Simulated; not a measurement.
## HfO2: Sc on a Hf site

Computed with a plane-wave PAW code (scalar-relativistic, PAW set soft_2): PBE, collinear spin where a state has unpaired electrons to hold, 420 eV cutoff, k-mesh 2×2×2 shifted by half a step.

The relaxed host crystal (Kohn–Sham gap 4.04 eV over the whole zone):

```yaml
crystal:
  lattice:
    - [5.16092, 0.00000, -0.00534]
    - [0.00000, 5.21212, 0.00000]
    - [-0.89310, 0.00000, 5.27690]
  atoms:
    - { symbol: Hf, position: [0.27573, 0.45706, 0.70837] }
    - { symbol: Hf, position: [0.72427, 0.95706, 0.79163] }
    - { symbol: Hf, position: [0.72427, 0.54294, 0.29163] }
    - { symbol: Hf, position: [0.27573, 0.04294, 0.20837] }
    - { symbol: O, position: [0.44918, 0.74279, 0.97665] }
    - { symbol: O, position: [0.55082, 0.24279, 0.52335] }
    - { symbol: O, position: [0.55082, 0.25721, 0.02335] }
    - { symbol: O, position: [0.44918, 0.75721, 0.47665] }
    - { symbol: O, position: [0.06712, 0.32865, 0.34842] }
    - { symbol: O, position: [0.93288, 0.82865, 0.15158] }
    - { symbol: O, position: [0.93288, 0.67135, 0.65158] }
    - { symbol: O, position: [0.06712, 0.17135, 0.84842] }
```

Supercell of 24 atoms, rows of the matrix [[1,0,1],[-1,1,0],[-1,-1,0]] times the cell vectors; Sc on a Hf site at (0.276, 0.457, 0.708) in fractions of the cell above. Atoms are relaxed at the host's cell; charged cells sit in a uniform background. The cell loses 1 of its 8 Hf, so this is a heavily doped crystal.

Distances from the Sc atom (Å), by shell of the perfect crystal:

```
shell      perfect crystal             charge 0            charge -1
  2 O  2.06 (2.05 to 2.07)                 2.08                 2.07
  3 O  2.16 (2.15 to 2.17)  2.20 (2.18 to 2.22)  2.20 (2.16 to 2.24)
  2 O                 2.27  2.31 (2.29 to 2.32)  2.34 (2.32 to 2.35)
```

```json
{"charge": "0", "moment of the cell (μB)": "0.50", "moment on Sc (μB)": "0.00", "gap of the cell on the mesh (eV)": "0.00", "carriers": "in a band of the host or near its edge"}
{"charge": "-1", "moment of the cell (μB)": "0.00", "moment on Sc (μB)": "0.00", "gap of the cell on the mesh (eV)": "4.23", "carriers": "none in the bands"}
```

On this mesh the host's own supercell has a gap of 4.31 eV.

At charge 0 a carrier lies in a band of the host or at its edge (levels aligned by the semicore states), so it isn't shown to be bound to the defect (semilocal functionals spread carriers too far and can miss a bound one), and no level is taken from that state.

No formation energy is given, since the neutral cell holds a carrier in a band.

Relaxed cell at charge -1:

```
HfO2 Sc_Hf charge -1
1.0
     4.2678    0.0000    5.2716
    -5.1609    5.2121    0.0053
    -5.1609   -5.2121    0.0053
Sc Hf O
1 7 16
Direct
  0.7058 0.9480 0.4887
  0.7087 0.4441 0.9879
  0.7928 0.0120 0.0565
  0.7903 0.5141 0.5549
  0.2943 0.5586 0.0157
  0.2921 0.0540 0.5111
  0.2105 0.4883 0.4460
  0.2043 0.9877 0.9399
  0.9815 0.1363 0.3906
  0.9756 0.6343 0.8932
  0.5190 0.6011 0.3620
  0.5261 0.1108 0.8648
  0.0229 0.3657 0.1067
  0.0292 0.8623 0.6100
  0.4730 0.8911 0.1268
  0.4779 0.3962 0.6402
  0.3432 0.8026 0.4746
  0.3490 0.3057 0.9766
  0.1531 0.5239 0.6968
  0.1517 0.0207 0.1936
  0.6542 0.6945 0.0269
  0.6492 0.1989 0.5243
  0.8487 0.9755 0.8073
  0.8470 0.4736 0.3048
```

Caveats: semilocal functionals make gaps too small, which shifts levels too; small supercell, so energies and levels can be off by tenths of an eV; only one start was made, so other minima are possible.

Run times: 7 of the runs behind this took 3.6 s to 4.3 min of wall time each (median 39 s), on 8 threads of Arm Neoverse V1. Among them: PBE single point (24 atoms), 3.6 s; PBE cell relaxation (2 runs, 12 atoms), 39 s each; PBE relaxation (2 runs, 24 atoms), 31 s to 2.1 min each; PBE phonon run, 4.3 min. Launch command: `dft run input.yaml --threads 8 --pin off --max-ram 16384MiB --backend cpu --events-out ev --progress --plain --runs-dir out`. The times give a sense of scale, and aren't a controlled comparison. The machines were shared, and the program was a development build.
